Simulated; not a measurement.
# LiTaO3 (lithium tantalum trioxide): field gradients as cell or settings change, part 2 of 4

More tests of how the quadrupolar parameters of LiTaO3 (lithium tantalum trioxide) respond to changes of cell, atoms or settings. The cell is a COD entry. Its positions were relaxed in an earlier run. Planned: ions relaxed at fixed cell; functional r2SCAN at the relaxed positions; a check of hubbard with method with width; z stretched by -3 %, ions relaxed.

DFT, PBE, plane-wave PAW, default files, scalar-relativistic, frozen cores, as far as a step names no other. The steps go on from the part before.

**3. Functional r2SCAN at the relaxed positions**

Input file input.yaml:

```yaml
crystal:
  lattice:
    - [2.576645, 1.4876266844, 4.5935333333]
    - [-2.576645, 1.4876266844, 4.5935333333]
    - [0.0, -2.9752533687, 4.5935333333]
  atoms:
    - { symbol: Li, position: [0.2871410361, 0.2871410361, 0.2871410361] }
    - { symbol: Li, position: [0.7871410361, 0.7871410361, 0.7871410361] }
    - { symbol: Ta, position: [0.0051366518, 0.0051366518, 0.0051366518] }
    - { symbol: Ta, position: [0.5051366518, 0.5051366518, 0.5051366518] }
    - { symbol: O, position: [0.119696642, 0.3728132428, 0.7308124273] }
    - { symbol: O, position: [0.7308124273, 0.119696642, 0.3728132428] }
    - { symbol: O, position: [0.3728132428, 0.7308124273, 0.119696642] }
    - { symbol: O, position: [0.2308124273, 0.8728132428, 0.619696642] }
    - { symbol: O, position: [0.8728132428, 0.619696642, 0.2308124273] }
    - { symbol: O, position: [0.619696642, 0.2308124273, 0.8728132428] }
kpoints:
  mp_grid: { grid: [7, 7, 7] }
scf:
  occupations: { method: fermi_dirac, width: 0.02 }
hamiltonian:
  xc: r2scan
  pseudopotentials: { kind: paw, frozen_core: stored }
output:
  forces: true
  stress: true
  populations: true
  efg: { quadrupole_moments_barn: { Li: -0.0401, Ta: 3.17, O: -0.02558 } }
```

The run is started by

```console
> dft run input.yaml --threads 4 --pin off --max-ram 8192MiB --backend cpu --events-out ev --progress --plain --runs-dir out
```

Standard output:

```text
Warning: RAYON_NUM_THREADS=4 ignored (pool sized by the plan → 4); use --threads N
Ta: output.efg is read without spin–orbit coupling, which moves field gradients at and beside such atoms by some per cent and up to a factor of two; PAW files take it under magnetization.noncollinear and magnetization.spin_orbit
Engine: dft, x86_64-unknown-linux-gnu
Pseudopotentials: kind: paw
Pseudopotential: Li, paw, valence charge 3, recommended cutoff 500 eV (meta_gga), Li.paw
Pseudopotential: Ta, paw, valence charge 13, recommended cutoff 500 eV (meta_gga), Ta.paw
Pseudopotential: O, paw, valence charge 6, recommended cutoff 500 eV (meta_gga), O.paw
Functional definition: r2SCAN
  parameter k0 = 0.174
  parameter k1 = 0.065
  parameter a1 = 4.9479
  exchange = r2scan_x(k0 = k0, k1 = k1, a1 = a1)
  correlation = r2scan_c
Crystal: 10 atoms, lattice volume = 105.644 Å³
Basis set: ecut = 500 eV, 2669 PW (Γ), exchange–correlation on 160×160×160 points (64 copies of the dense FFT grid, shifted against one another)
Bands: 44, of which v1, the nominal top of the filled ones, is band 34 counted from 1 (33 counted from 0)
Symmetry: 6 space group operations
Space group: R3c (ITA 161), of the structure as read, at distance tolerance 4.7e-5 Å
k-points: 44 of 343 (time reversal used)
Non-local potential: Li, projectors of the file, l = 0: 3, l = 1: 2, l = 2: 1
Non-local potential: Ta, projectors of the file, l = 0: 3, l = 1: 2, l = 2: 2, l = 3: 1
Non-local potential: O, projectors of the file, l = 0: 2, l = 1: 2, l = 2: 1
PAW form: soft (Blöchl's): semilocal exchange-correlation on the pseudo side does not see the compensation charge
PAW frozen core: Ta, as the file was generated: the input asks for it (`frozen_core: stored`)
PAW frozen core: O, as the file was generated: the input asks for it (`frozen_core: stored`)
PAW one-centre angular grid: Li, 302 points (default); XC on 327 of its mesh's 2665 points in the sphere
PAW one-centre angular grid: Ta, 590 points (default); XC on 160 Gauss nodes
PAW one-centre angular grid: O, 302 points (default); XC on 160 Gauss nodes
Initial density: superposition of atomic densities (neutral atoms: chi_scale 0, normalization atom), corrected by the library's trained network
Initial wavefunctions: pseudopotential atomic-orbital guess
Functional: x = r2scan, c = r2scan; τ floored in thin density (d = 2e-4 eV/Å³)
SCF iter   1: F=—  HF=-23724.131965 eV  |F-HF|=—  |Δ(HF+E_count)|=         —  Δρ=1.01e-2  dr2=1.20e-1  dr2_τ=5.24e-1  ethr=1.77e-3  ⟨swp⟩=6.3  Hψ=8274  notcnv=0  defer=2
preconditioner: auto → Resta (q_TF=auto, 2.535 Å⁻¹)  ε∞=4.5  [insulator: Δε(μ)=4.497 eV  Ē_g=13.404 eV  σ=0.020 eV  W_gap=1.00  n_scr=26 (ndim 8)  ℏωp=25.0 eV  f_vac=0.017  D(μ)=0.00/eV (n_scr^D=0)  ε∞_Penn≈4.5]
SCF iter   2: F=—  HF=-23724.270079 eV  |F-HF|=—  |Δ(HF+E_count)|=   1.38e-1  Δρ=5.23e-3  dr2=1.15e-2  dr2_τ=6.06e-3  ethr=1.76e-4  ⟨swp⟩=2.1  Hψ=3630  notcnv=0  defer=161
SCF iter   3: F=—  HF=-23724.271539 eV  |F-HF|=—  |Δ(HF+E_count)|=   1.46e-3  Δρ=2.16e-3  dr2=2.77e-3  dr2_τ=3.38e-4  ethr=1.69e-5  ⟨swp⟩=2.0  Hψ=1974  notcnv=0  defer=161
SCF iter   4: F=—  HF=-23724.271718 eV  |F-HF|=—  |Δ(HF+E_count)|=   1.79e-4  Δρ=2.29e-4  dr2=3.23e-5  dr2_τ=6.52e-6  ethr=4.07e-6  ⟨swp⟩=2.8  Hψ=3018  notcnv=0  defer=161
SCF iter   5: F=—  HF=-23724.271735 eV  |F-HF|=—  |Δ(HF+E_count)|=   1.75e-5  Δρ=6.38e-5  dr2=5.10e-6  dr2_τ=2.45e-7  ethr=4.75e-8  ⟨swp⟩=2.1  Hψ=3048  notcnv=0  defer=161
SCF iter   6: F=—  HF=-23724.271735 eV  |F-HF|=—  |Δ(HF+E_count)|=   1.13e-7  Δρ=1.23e-5  dr2=1.53e-7  dr2_τ=1.64e-8  ethr=7.49e-9  ⟨swp⟩=2.0  Hψ=2752  notcnv=0  defer=161
SCF iter   7: F=-23724.271735 eV  HF=-23724.271735 eV  |F-HF|=1.11e-9  |Δ(HF+E_count)|=   3.03e-8  Δρ=3.30e-6  dr2=1.20e-8  dr2_τ=5.15e-10  ethr=1.47e-10  ⟨swp⟩=10.2  Hψ=7803  notcnv=0
SCF 1 converged in 7 iterations: F = -23724.271735 eV  dr2 = 1.20e-8
SCF converged after 7 iterations
Free energy (F): -23724.271735 eV
Harris-Foulkes:  -23724.271735 eV  (|F-HF|=1.11e-9)
Internal energy: -23724.271735 eV  (E = F + TS)
E sigma→0 (E₀):  -23724.271735 eV
Fermi energy:    9.427080 eV
--- Per-component energies (eV) ---
  E_band       = -656.698719
  E_kinetic    = 1832.498551
  E_local      = -3969.007177  (includes V_loc(G=0)·N_el)
  E_nonlocal   = 244.731252
  E_hartree    = 1387.260940
  E_xc         = -871.224622
  E_vxc        = -1109.105468  (∫ρ·V_xc dr)
  E_paw        = -17850.371327  (= ΣΔE_a)
  E_vpaw       = -495.372622  (= ΣTr[D̂ρ^β])
  E_aug_tail   = 0.006263  (compensation charges beyond the density's cutoff)
  E_vtau       = 65.025604  (kinetic-family band-sum trace: ∫τ·v_τ [+ j·A + Jᵃ·Aᵃ] dr)
  E_ewald      = -4498.165615
  E_smearing   = -0.000000  (= −TS)
  E_closure    = -0.000000  (closes the sum)
  Σ components = -23724.271735   (vs F -23724.271735, Δ=0.00e0)
--- Forces (eV/Å), atoms counted from 1 ---
  atom   1  Li     0.00000000     0.00000000     0.01705504
  atom   2  Li    -0.00000000     0.00000000     0.01705504
  atom   3  Ta    -0.00000000     0.00000000     0.09459696
  atom   4  Ta     0.00000000     0.00000000     0.09459696
  atom   5  O      0.15977423    -0.09383017    -0.03721205
  atom   6  O      0.00137219     0.18528362    -0.03721205
  atom   7  O     -0.16114642    -0.09145346    -0.03721205
  atom   8  O      0.16114642    -0.09145346    -0.03721205
  atom   9  O     -0.15977423    -0.09383017    -0.03721205
  atom  10  O     -0.00137219     0.18528362    -0.03721205
  max |Σ_I F_I| component: 3.17e-5 eV/Å
--- Stress (GPa, compression-positive) ---
       -2.746419      -0.000000       0.000000
        0.000000      -2.746419       0.000000
        0.000000       0.000000      -1.500009
  P = ⅓ Tr σ = -2.3309 GPa (-23.309 kbar)
--- PAW observables at the nuclei: V_zz in 10²¹ V/m², potentials from the cell's mean, atoms counted from 1 ---
  atom   1  Li V_zz =    +0.092929   η = 0.0000   by run symmetry: allowed   C_q = -0.0901 MHz
            electrostatic potential = -174.459114 V   contact ρ = none
  atom   2  Li V_zz =    +0.092929   η = 0.0000   by run symmetry: allowed   C_q = -0.0901 MHz
            electrostatic potential = -174.459114 V   contact ρ = none
  atom   3  Ta V_zz =    +4.223317   η = 0.0000   by run symmetry: allowed   C_q = +323.7184 MHz
            electrostatic potential = -14486.700192 V   contact ρ = none
  atom   4  Ta V_zz =    +4.223317   η = 0.0000   by run symmetry: allowed   C_q = +323.7184 MHz
            electrostatic potential = -14486.700192 V   contact ρ = none
  atom   5  O  V_zz =    +2.294763   η = 0.6279   by run symmetry: allowed   C_q = -1.4194 MHz
            electrostatic potential = -626.002549 V   contact ρ = none
  atom   6  O  V_zz =    +2.294763   η = 0.6279   by run symmetry: allowed   C_q = -1.4194 MHz
            electrostatic potential = -626.002549 V   contact ρ = none
  atom   7  O  V_zz =    +2.294763   η = 0.6279   by run symmetry: allowed   C_q = -1.4194 MHz
            electrostatic potential = -626.002549 V   contact ρ = none
  atom   8  O  V_zz =    +2.294763   η = 0.6279   by run symmetry: allowed   C_q = -1.4194 MHz
            electrostatic potential = -626.002549 V   contact ρ = none
  atom   9  O  V_zz =    +2.294763   η = 0.6279   by run symmetry: allowed   C_q = -1.4194 MHz
            electrostatic potential = -626.002549 V   contact ρ = none
  atom  10  O  V_zz =    +2.294763   η = 0.6279   by run symmetry: allowed   C_q = -1.4194 MHz
            electrostatic potential = -626.002549 V   contact ρ = none
--- Band table (eV; the first three rows and the last of 44) ---
  k-point 0: bands = ["-61.5342", "-61.5293", "-36.4445", "-36.4417", "-27.4562", "-27.4562", "-27.4330", "-27.3337", "-27.3337", "-27.2911", "-11.0722", "-10.2246", "-10.2246", "-9.2405", "-9.1007", "-9.1007", "2.5270", "2.5270", "2.5447", "2.9693", "2.9693", "3.3037", "4.9074", "4.9074", "5.1185", "5.9038", "6.4689", "6.6403", "6.6403", "6.7794", "6.7794", "6.9622", "7.2456", "7.2456", "11.5710", "11.5710", "11.8649", "13.5197", "13.5197", "14.1134", "15.0417", "16.6274", "16.6274", "18.5805"]
  k-point 1: bands = ["-61.5339", "-61.5296", "-36.4444", "-36.4419", "-27.4511", "-27.4504", "-27.4258", "-27.3405", "-27.3400", "-27.2980", "-10.9859", "-10.1805", "-10.1770", "-9.3043", "-9.1931", "-9.1666", "2.5358", "2.6267", "2.7235", "3.0444", "3.1047", "3.4200", "4.7059", "4.8347", "4.9508", "5.8783", "6.3813", "6.4467", "6.5737", "6.6899", "6.8927", "6.9902", "7.1396", "7.1906", "11.6641", "11.6799", "11.9775", "13.5530", "13.6147", "13.9542", "15.3427", "16.5323", "16.6465", "18.7809"]
  k-point 2: bands = ["-61.5333", "-61.5302", "-36.4441", "-36.4423", "-27.4360", "-27.4339", "-27.4057", "-27.3591", "-27.3576", "-27.3175", "-10.7405", "-10.0575", "-10.0426", "-9.5310", "-9.3916", "-9.3422", "2.7247", "2.8684", "3.0294", "3.3189", "3.4950", "3.7425", "4.2739", "4.5217", "4.5863", "5.7025", "5.7510", "6.0200", "6.6212", "6.7889", "6.8528", "6.9260", "7.0801", "7.1888", "11.8789", "11.9698", "12.3778", "13.3901", "13.6256", "13.6674", "16.0826", "16.4946", "16.8846", "18.8282"]
  k-point 43: bands = ["-61.5319", "-61.5316", "-36.4433", "-36.4431", "-27.4333", "-27.4123", "-27.3967", "-27.3795", "-27.3542", "-27.3350", "-10.3453", "-10.2213", "-9.7788", "-9.7411", "-9.6255", "-9.4822", "2.9061", "3.3076", "3.3411", "3.7150", "3.8264", "4.1172", "4.2956", "4.3012", "4.6255", "4.9078", "5.0927", "5.4218", "6.3983", "6.4325", "6.7888", "6.8957", "6.9564", "7.0263", "12.6757", "12.6870", "13.0204", "13.2132", "13.3771", "13.4155", "16.7573", "17.2355", "17.2951", "17.7004"]
--- Löwdin populations: 10 sites ---
  site symbol       q [e]
     0     Li      2.2673
     1     Li      2.2673
     2     Ta     11.1844
     3     Ta     11.1844
     4      O      6.7905
     5      O      6.7905
     6      O      6.7905
     7      O      6.7905
     8      O      6.7905
     9      O      6.7905
  spilling = 0.005199 (of n_electrons = 68.000000)
```

Wall time 7.7 s (4 threads of Intel Xeon Platinum 8488C (Sapphire Rapids), shared host); peak memory 0.75 GiB.

State: gap on the mesh 4.30 eV, largest force 0.189 eV/Å, pressure -2.3 GPa.

What changed since step 2 (V_zz in 10²¹ V/m²):

```
site       atoms  V_zz, PBE, rigid cores  V_zz, r2SCAN, rigid cores  η, PBE, rigid cores  η, r2SCAN, rigid cores
  Li        1, 2                   0.095                      0.093                 0.00                    0.00
  Ta        3, 4                    4.19                       4.22                 0.00                    0.00
   O  5, 6, 7, …                    2.12                       2.29                 0.73                    0.63
```

The sizes of the gradients above 0.15 moved by 8 % at O (2.12 to 2.29). The cutoff follows the datasets, from 420 to 500 eV. With rigid cores the core electrons don't respond to the crystal's field.

(Part 2 of 4 ends here.)
